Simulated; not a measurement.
**Response of MgF2 to small distortions**

```
CELL_PARAMETERS angstrom
4.62130 0.00000 0.00000
0.00000 4.62130 0.00000
0.00000 0.00000 3.01590
ATOMIC_POSITIONS crystal
Mg 0.00000 0.00000 0.00000
Mg 0.50000 0.50000 0.50000
F 0.30280 0.30280 0.00000
F 0.19720 0.80280 0.50000
F 0.69720 0.69720 0.00000
F 0.80280 0.19720 0.50000
```

Atom numbers follow the list: Mg1, Mg2, F3, F4, F5, F6.

The geometry is COD entry 9007534, unchecked; take it as a test cell.

The calculation used DFT, PBE, all-electron PAW with datasets made for the crystal, scalar-relativistic.

Settings: a Γ-centred 5×5×7 k mesh, Fermi–Dirac smearing of 0.02 eV, cutoff 400 eV (chosen by the program for this cell), no spin polarisation.

The unchanged cell is at 6.24 GPa.

Semilocal functionals give too small gaps.

x, y and z are the Cartesian axes of the cell as listed; fractional coordinates follow a strain, and an engineering shear is twice the off-diagonal strain component.

Vzz stands for the principal value of largest size of the field-gradient tensor, whatever its axis.

Question: With this change (equal xy, yz and zx engineering shear strains of -3 %), what becomes of the energy and stress and forces and field gradients and gap?

Answer: Energy change +8 meV/atom; stress change (xx, yy, zz, yz, xz, xy) 0.33, 0.33, 0.35, 2.21, 2.21, 3.24 GPa, compression positive; change of the force on F3 (-0.002, -0.002, -0.221) eV/Å; Vzz in 10²¹ V/m²: Mg1 0.62 → 0.75 (η = 0.85), Mg2 0.62 → -1.27 (η = 0.48), F3 -4.82 → -4.72 (η = 0.32), F4 -4.82 → -4.92 (η = 0.47); gap on the k mesh 7.23 → 7.22 eV.

Question: With this change (equal xy, yz and zx engineering shear strains of -1 %), what becomes of the energy and stress and forces and field gradients and gap?

Answer: Energy change under 1 meV/atom; stress change (xx, yy, zz, yz, xz, xy) 0.04, 0.04, 0.04, 0.71, 0.71, 1.05 GPa, compression positive; change of the force on F5 (-0.003, -0.003, 0.068) eV/Å; Vzz in 10²¹ V/m²: Mg1 0.62 → 0.66 (η = 0.25), Mg2 0.62 → -0.66 (η = 0.96), F3 -4.82 → -4.79 (η = 0.35), F4 -4.82 → -4.85 (η = 0.42); gap on the k mesh 7.23 → 7.23 eV.

Question: With this change (equal xy, yz and zx engineering shear strains of +2 %), what becomes of the energy and stress and forces and field gradients and gap?

Answer: Energy change +3 meV/atom; stress change (xx, yy, zz, yz, xz, xy) 0.15, 0.15, 0.14, -1.36, -1.36, -2.03 GPa, compression positive; change of the force on F3 (-0.017, -0.017, 0.124) eV/Å; Vzz in 10²¹ V/m²: Mg1 0.62 → -0.72 (η = 0.50), Mg2 0.62 → 0.96 (η = 0.09), F3 -4.82 → -4.86 (η = 0.46), F4 -4.82 → -4.78 (η = 0.31); gap on the k mesh 7.23 → 7.22 eV.

Question: With this change (equal xy, yz and zx engineering shear strains of -2 %), what becomes of the energy and stress and forces and field gradients and gap?

Answer: Energy change +3 meV/atom; stress change (xx, yy, zz, yz, xz, xy) 0.15, 0.15, 0.15, 1.45, 1.45, 2.13 GPa, compression positive; change of the force on F3 (0.002, 0.002, -0.141) eV/Å; Vzz in 10²¹ V/m²: Mg1 0.62 → 0.70 (η = 0.50), Mg2 0.62 → -0.94 (η = 0.64), F3 -4.82 → -4.76 (η = 0.33), F4 -4.82 → -4.88 (η = 0.45); gap on the k mesh 7.23 → 7.22 eV.

Question: With this change (equal xy, yz and zx engineering shear strains of +1 %), what becomes of the energy and stress and forces and field gradients and gap?

Answer: Energy change under 1 meV/atom; stress change (xx, yy, zz, yz, xz, xy) 0.04, 0.04, 0.04, -0.69, -0.69, -1.03 GPa, compression positive; change of the force on F3 (-0.007, -0.007, 0.064) eV/Å; Vzz in 10²¹ V/m²: Mg1 0.62 → -0.60 (η = 0.94), Mg2 0.62 → 0.73 (η = 0.21), F3 -4.82 → -4.84 (η = 0.42), F4 -4.82 → -4.79 (η = 0.35); gap on the k mesh 7.23 → 7.23 eV.

With equal xy, yz and zx engineering shear strains of +3 %: energy change +7 meV/atom; stress change (xx, yy, zz, yz, xz, xy) 0.33, 0.33, 0.31, -2.01, -2.01, -3.02 GPa, compression positive; change of the force on F3 (-0.031, -0.031, 0.181) eV/Å; Vzz in 10²¹ V/m²: Mg1 0.62 → -0.85 (η = 0.19), Mg2 0.62 → 1.23 (η = 0.07), F3 -4.82 → -4.88 (η = 0.51), F4 -4.82 → -4.76 (η = 0.26); gap on the k mesh 7.23 → 7.22 eV.

Time and hardware: 7 timed runs behind this (inputs of 6 atoms) took 9.4 to 16 s of wall time each (median 10 s), on 2 threads of Arm Neoverse V1 or Intel Xeon 6975P-C (Granite Rapids). Launch command: `dft run input.yaml --threads 2 --pin off --max-ram 6144MiB --backend cpu --events-out ev --progress --plain --runs-dir out`. The hosts were shared, so the times are rough. The program was a development build.
